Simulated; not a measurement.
**ZrIn under strain**

Method: DFT PBE, scalar-relativistic, plane waves, PAW. Settings: 420 eV cutoff, 14×14×10 k-mesh, Gaussian smearing of 0.10 eV, no spin polarisation.

Reference structure (relaxed):

```
CELL_PARAMETERS angstrom
3.15949 0.00000 0.00000
0.00000 3.15949 0.00000
0.00000 0.00000 4.44826
ATOMIC_POSITIONS crystal
Zr 0.00000 0.00000 0.00000
In 0.50000 0.50000 0.50000
```

Deformation: uniaxial strain along a, with the lengths of b and c and the atoms relaxed and the angles held, all within the symmetry that the strain leaves. Energies are extrapolated to zero smearing.

```
strain (%)  ΔE (meV/atom) a (Å) b (Å) c (Å)
      -3.0            8.0  3.065  3.175  4.508
      -2.0            3.5  3.096  3.169  4.488
      -1.0            0.8  3.128  3.164  4.468
      +0.0            0.0  3.159  3.159  4.448
      +1.0            0.8  3.191  3.155  4.426
      +2.0            2.8  3.223  3.152  4.401
      +3.0            5.8  3.254  3.148  4.377
```

Task: What stiffness (1/V) d²E/dε² at zero strain does a cubic fit over all points give?

Result: A cubic fit gives (1/V) d²E/dε² = 109 GPa at zero strain (Young's modulus along this axis, angles held).

Task: How does the free axis b answer a small strain?

Result: Between the innermost points its strain is -0.14 times the applied one.

Wall time of the runs with 2 atoms in the input, where recorded: PBE single point, 8 s; PBE cell relaxation (6 runs), 82 to 96 s each. They ran on one thread (processor not recorded). Launch command of the longest: `dft run input.yaml --threads 1 --pin off --max-ram 1331MiB --backend cpu --events-out ev --progress --plain --runs-dir out`. This isn't a like-for-like benchmark. The program was a development build.
